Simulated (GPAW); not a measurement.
# ZnSe (Stilleite) (F-43m) in GPAW: settings compared, part 3 of 3

GPAW 26.7.0.

### Step 6. Band structure, BLYP, spin-orbit coupling, no magnetisation

run.py

```python
import numpy as np
import spglib
from ase import Atoms
from ase.dft.bandgap import bandgap
from ase.io import read, write
from ase.units import GPa
from gpaw import GPAW, PW, setup_paths
from gpaw.spinorbit import soc_eigenstates

setup_paths.insert(0, '.')

atoms = read('ZnSe.cif')
cell, positions, numbers = spglib.find_primitive(
    (atoms.cell[:], atoms.get_scaled_positions(), atoms.numbers), symprec=1e-4)
atoms = Atoms(numbers, cell=cell, scaled_positions=positions, pbc=True)

calc = GPAW(mode=PW(600),
            xc='BLYP',
            kpts={'size': (7, 7, 7), 'gamma': True},
            occupations={'name': 'fermi-dirac', 'width': 0.05},
            nbands=18,
            convergence={'density': 1e-05, 'energy': 1e-05},
            eigensolver='davidson',
            maxiter=150,
            txt='gpaw.txt')
atoms.calc = calc
energy = atoms.get_potential_energy()
forces = atoms.get_forces()
stress = atoms.get_stress()
calc.write('gs.gpw')
write('result.traj', atoms)
print(f'Energy: {energy:.6f} eV')
print('Forces (eV/A):')
print(forces.round(4))
print('Stress (GPa):', (stress / GPa).round(3))
print('Fermi level:', round(calc.get_fermi_level(), 4), 'eV')
print(f'Gap: {bandgap(calc)[0]:.4f} eV, direct: {bandgap(calc, direct=True)[0]:.4f} eV')

path = atoms.cell.bandpath('GXWKGLUWLK,UX', npoints=60, eps=1e-4)
bs_calc = calc.fixed_density(kpts=path, symmetry='off', nbands=29,
                             convergence={'bands': 'CBM+6.0', 'eigenstates': 1e-6}, txt='bands.txt')
bs = bs_calc.band_structure()
bs.write('bs.json')
print(f'Gap on the path: {bandgap(bs_calc)[0]:.4f} eV')

soc = soc_eigenstates(bs_calc, theta=54.7, phi=45)
np.savetxt('soc_bands.dat', soc.eigenvalues(), fmt='%.4f')
mesh = soc_eigenstates('gs.gpw', theta=54.7, phi=45)
np.savetxt('soc_mesh.dat', mesh.eigenvalues(), fmt='%.4f')
print('Fermi level with spin-orbit coupling:', round(mesh.fermi_level, 4), 'eV')
```

ZnSe.cif

```cif
data_ZnSe
_cell_length_a 5.66760000
_cell_length_b 5.66760000
_cell_length_c 5.66760000
_cell_angle_alpha 90.00000000
_cell_angle_beta 90.00000000
_cell_angle_gamma 90.00000000
_space_group_name_H-M_alt 'F-43m'
_space_group_name_Hall 'F -4 2 3'
_space_group_IT_number 216
loop_
_space_group_symop_operation_xyz
'x,y,z'
'y,-x,-z'
'-x,-y,z'
'-y,x,-z'
'x,-y,-z'
'y,x,z'
'-x,y,-z'
'-y,-x,z'
'z,x,y'
'-z,y,-x'
'z,-x,-y'
'-z,-y,x'
'-z,x,-y'
'z,y,x'
'-z,-x,y'
'z,-y,-x'
'y,z,x'
'-x,-z,y'
'-y,z,-x'
'x,-z,-y'
'-y,-z,x'
'x,z,y'
'y,-z,-x'
'-x,z,-y'
'x,y+1/2,z+1/2'
'y,-x+1/2,-z+1/2'
'-x,-y+1/2,z+1/2'
'-y,x+1/2,-z+1/2'
'x,-y+1/2,-z+1/2'
'y,x+1/2,z+1/2'
'-x,y+1/2,-z+1/2'
'-y,-x+1/2,z+1/2'
'z,x+1/2,y+1/2'
'-z,y+1/2,-x+1/2'
'z,-x+1/2,-y+1/2'
'-z,-y+1/2,x+1/2'
'-z,x+1/2,-y+1/2'
'z,y+1/2,x+1/2'
'-z,-x+1/2,y+1/2'
'z,-y+1/2,-x+1/2'
'y,z+1/2,x+1/2'
'-x,-z+1/2,y+1/2'
'-y,z+1/2,-x+1/2'
'x,-z+1/2,-y+1/2'
'-y,-z+1/2,x+1/2'
'x,z+1/2,y+1/2'
'y,-z+1/2,-x+1/2'
'-x,z+1/2,-y+1/2'
'x+1/2,y,z+1/2'
'y+1/2,-x,-z+1/2'
'-x+1/2,-y,z+1/2'
'-y+1/2,x,-z+1/2'
'x+1/2,-y,-z+1/2'
'y+1/2,x,z+1/2'
'-x+1/2,y,-z+1/2'
'-y+1/2,-x,z+1/2'
'z+1/2,x,y+1/2'
'-z+1/2,y,-x+1/2'
'z+1/2,-x,-y+1/2'
'-z+1/2,-y,x+1/2'
'-z+1/2,x,-y+1/2'
'z+1/2,y,x+1/2'
'-z+1/2,-x,y+1/2'
'z+1/2,-y,-x+1/2'
'y+1/2,z,x+1/2'
'-x+1/2,-z,y+1/2'
'-y+1/2,z,-x+1/2'
'x+1/2,-z,-y+1/2'
'-y+1/2,-z,x+1/2'
'x+1/2,z,y+1/2'
'y+1/2,-z,-x+1/2'
'-x+1/2,z,-y+1/2'
'x+1/2,y+1/2,z'
'y+1/2,-x+1/2,-z'
'-x+1/2,-y+1/2,z'
'-y+1/2,x+1/2,-z'
'x+1/2,-y+1/2,-z'
'y+1/2,x+1/2,z'
'-x+1/2,y+1/2,-z'
'-y+1/2,-x+1/2,z'
'z+1/2,x+1/2,y'
'-z+1/2,y+1/2,-x'
'z+1/2,-x+1/2,-y'
'-z+1/2,-y+1/2,x'
'-z+1/2,x+1/2,-y'
'z+1/2,y+1/2,x'
'-z+1/2,-x+1/2,y'
'z+1/2,-y+1/2,-x'
'y+1/2,z+1/2,x'
'-x+1/2,-z+1/2,y'
'-y+1/2,z+1/2,-x'
'x+1/2,-z+1/2,-y'
'-y+1/2,-z+1/2,x'
'x+1/2,z+1/2,y'
'y+1/2,-z+1/2,-x'
'-x+1/2,z+1/2,-y'
loop_
_atom_site_label
_atom_site_type_symbol
_atom_site_symmetry_multiplicity
_atom_site_Wyckoff_symbol
_atom_site_fract_x
_atom_site_fract_y
_atom_site_fract_z
_atom_site_occupancy
Se1 Se 4 c 0.2500000000 0.2500000000 0.2500000000 1
Zn1 Zn 4 a 0.0000000000 0.0000000000 0.0000000000 1
```

Potentials or basis: PAW data sets generated in the run's folder for this functional, pw.

Launch:

```bash
$ gpaw-setup -f BLYP Se Zn
$ OMP_NUM_THREADS=1 python run.py
```

gpaw.txt:

```text
__  _  _
 | _ |_)|_||  |
 |__||  | ||/\| - 26.7.0

Input parameters:
  mode=PW(ecut=600.0),
  convergence={'density': 1e-05, 'energy': 1e-05},
  eigensolver=Davidson(niter=2),
  kpts=MonkhorstPack(size=(7, 7, 7), gamma=True),
  maxiter=150,
  nbands=18,
  occupations=Occupations(name='fermi-dirac', width=0.05),
  xc=XC(name='BLYP')

Diagonalizing LCAO Hamiltonian
Converting LCAO to pw mode

           Se

       Zn

Atoms  # Å, Bohr magnetons
|   | symbol |        x |        y |        z |    initial magnetic moments |
|---|--------|----------|----------|----------|-----------------------------|
| 0 |     Se | 1.416900 | 1.416900 | 1.416900 | ( 0.0000,  0.0000,  0.0000) |
| 1 |     Zn | 0.000000 | 0.000000 | 0.000000 | ( 0.0000,  0.0000,  0.0000) |

Unit cell  # Å
| periodic |        x |        y |        z |  lengths |    angles |
|----------|----------|----------|----------|----------|-----------|
|      yes | 0.000000 | 2.833800 | 2.833800 | 4.007598 | 60.000000 |
|      yes | 2.833800 | 0.000000 | 2.833800 | 4.007598 | 60.000000 |
|      yes | 2.833800 | 2.833800 | 0.000000 | 4.007598 | 60.000000 |
[... 177 lines left out ...]

Energy contributions:
  Kinetic:          20.289046
  Coulomb:         -17.606876
  Zero:             -0.001071
  External:          0.000000
  Xc:               -7.645125
  Entropy:          -0.000000
  Spinorbit:         0.000000
  ----------------------------
  Free energy:      -4.964026
  Extrapolated:     -4.964026

dipole moment: (-14.391492, -14.391492, -14.391492)  # |e|*Ang

Fermi level: 4.905
Eigenvalues  # (at kpt = [0.000, 0.000, 0.000])
| band index |      eig [eV] | occ [0-2] |
|------------|---------------|-----------|
|          0 |        -9.032 |     2.000 |
|          1 |        -2.345 |     2.000 |
|          2 |        -2.345 |     2.000 |
|          3 |        -2.345 |     2.000 |
|          4 |        -1.980 |     2.000 |
|          5 |        -1.980 |     2.000 |
[... 10 lines left out ...]
|         16 |        17.492 |     0.000 |
|         17 |        17.492 |     0.000 |

Gap: 1.247 eV
Transition (v -> c):
  (s=0, k=0, n=8, [0.00, 0.00, 0.00]) -> (s=0, k=0, n=9, [0.00, 0.00, 0.00])
No difference between direct/indirect transitions

Forces  # eV/Ang
|       x |       y |        z |
|---------|---------|----------|
| 0.00000 | 0.00000 | -0.00000 |  # Se   0
| 0.00000 | 0.00000 |  0.00000 |  # Zn   1

Stress tensor  # eV/Ang^3
|         x |         y |         z |
|-----------|-----------|-----------|
| -0.031673 |  0.000000 |  0.000000 |
|  0.000000 | -0.031673 |  0.000000 |
|  0.000000 |  0.000000 | -0.031673 |

# Writing to gs.gpw (mode='')
```

stdout:

```text
Energy: -4.964026 eV
Forces (eV/A):
[[ 0.  0. -0.]
 [ 0.  0.  0.]]
Stress (GPa): [-5.075 -5.075 -5.075  0.     0.     0.   ]
Fermi level: 4.9053 eV
Gap: 1.2472 eV, direct: 1.2472 eV
Gap on the path: 1.2472 eV
Fermi level with spin-orbit coupling: 4.9624 eV
```

Results:

```yaml
Free_energy: -4.9640 eV
Pressure: 5.1 GPa
Band_gap_on_the_k_mesh: 1.11 eV, direct
Band_gap_along_the_path: 1.11 eV, direct
```

Levels at the corners of the path, in eV from the valence-band top:
| point | band 14 | band 15 | band 16 | band 17 | band 18 | band 19 | band 20 | band 21 | band 22 | band 23 |
| --- | --- | --- | --- | --- | --- | --- | --- | --- | --- | --- |
| Γ | -0.41 | 0.00 | 0.00 | 0.00 | 0.00 | 1.11 | 1.11 | 5.62 | 5.62 | 5.78 |
| X | -4.89 | -2.38 | -2.38 | -2.20 | -2.20 | 3.01 | 3.01 | 3.36 | 3.36 | 10.60 |
| W | -4.77 | -2.97 | -2.78 | -2.73 | -2.71 | 5.22 | 5.43 | 5.49 | 5.53 | 6.85 |
| K | -4.79 | -3.23 | -3.11 | -1.90 | -1.90 | 3.53 | 3.54 | 5.44 | 5.55 | 9.00 |
| Γ | -0.41 | 0.00 | 0.00 | 0.00 | 0.00 | 1.11 | 1.11 | 5.62 | 5.62 | 5.78 |
| L | -5.32 | -1.12 | -1.12 | -0.87 | -0.87 | 2.40 | 2.40 | 6.30 | 6.30 | 6.37 |
| U | -4.79 | -3.23 | -3.11 | -1.90 | -1.90 | 3.53 | 3.54 | 5.44 | 5.55 | 9.00 |
| W | -4.77 | -2.97 | -2.78 | -2.73 | -2.71 | 5.22 | 5.43 | 5.49 | 5.53 | 6.85 |
| L | -5.32 | -1.12 | -1.12 | -0.87 | -0.87 | 2.40 | 2.40 | 6.30 | 6.30 | 6.37 |
| K | -4.79 | -3.23 | -3.11 | -1.90 | -1.90 | 3.53 | 3.54 | 5.44 | 5.55 | 9.00 |
| U | -4.79 | -3.23 | -3.11 | -1.90 | -1.90 | 3.53 | 3.54 | 5.44 | 5.55 | 9.00 |
| X | -4.89 | -2.38 | -2.38 | -2.20 | -2.20 | 3.01 | 3.01 | 3.36 | 3.36 | 10.60 |

Caveat: spin-orbit coupling was added after a scalar SCF, so levels and gaps hold it while energy, forces, pressure and moments don't; this program's spin-orbit splittings come out too wide for heavy elements.

### Step 7. Overview

```tsv
task	level	potentials or basis	spin	band path	band points	spin axis theta (degrees)	spin axis phi (degrees)	soc after scf	gap on the mesh (eV)	pressure (GPa)
equation of state	mBEEF	GPAW PAW data sets (gpaw-data 1.2.1), pw	off	-	-	-	-	-	-	-
band structure	vdW-DF2	GPAW PAW data sets (gpaw-data 1.2.1), pw	SOC, no magnetisation	GXWKGLUWLK,UX	60	0	0	second variation	1.04	-
equation of state	r2SCAN+D4	GPAW PAW data sets (gpaw-data 1.2.1), pw	off	-	-	-	-	-	-	-
band structure	PBEsol	PAW data sets generated in the run's folder for this functional, pw	SOC, no magnetisation	GXWKGLUWLK,UX	60	90	0	second variation	1.04	-1.1
band structure	BLYP	PAW data sets generated in the run's folder for this functional, pw	SOC, no magnetisation	GXWKGLUWLK,UX	60	54.7	45	second variation	1.11	5.1
```

Alike in all rows: cell as given; k mesh 7 × 7 × 7; cutoff (eV) 600; smearing fermi-dirac 0.05 eV.

Caveats: the PAW data sets were made with another functional, which shifts forces and pressure a little (some runs); spin-orbit coupling was added after a scalar SCF, so levels and gaps hold it while energy, forces, pressure and moments don't (some runs); this program's spin-orbit splittings come out too wide for heavy elements (some runs).

Total energies depend on the potentials used, so only differences within one code and one set of settings carry meaning.

### Step 8. How close it comes

Step 3. Measured gap of ZnSe: 2.695 eV (an exciton energy, a little under the gap; 300 K; “Alloy Disordering Effects on the Thermal Conductivity and Energy Gap Temperature Dependence of Cd1−xZnxSe Ternary Crystals Grown by the Bridgman Method”, 2023, pmc:10253836). This calculation gives 1.04 eV (-1.65 eV). So large a miss can be the level of theory's own, or it may mean another phase, state or a wrong row. The value is that of vdW-DF2, without temperature or zero-point motion.

Step 5. Measured gap of ZnSe: 2.695 eV (an exciton energy, a little under the gap; 300 K; “Alloy Disordering Effects on the Thermal Conductivity and Energy Gap Temperature Dependence of Cd1−xZnxSe Ternary Crystals Grown by the Bridgman Method”, 2023, pmc:10253836). This calculation gives 1.04 eV (-1.65 eV). So large a miss can be the level of theory's own, or it may mean another phase, state or a wrong row. The value is that of PBEsol, without temperature or zero-point motion. Semilocal functionals fall short of measured gaps as a rule.

Step 6. Against the measured gap of ZnSe, 2.695 eV (an exciton energy, a little under the gap; 300 K; “Alloy Disordering Effects on the Thermal Conductivity and Energy Gap Temperature Dependence of Cd1−xZnxSe Ternary Crystals Grown by the Bridgman Method”, 2023, pmc:10253836), the calculated 1.11 eV is off by -1.58 eV. So large a miss can be the level of theory's own, or it may mean another phase, state or a wrong row. The value is that of BLYP, without temperature or zero-point motion. Semilocal functionals fall short of measured gaps as a rule.
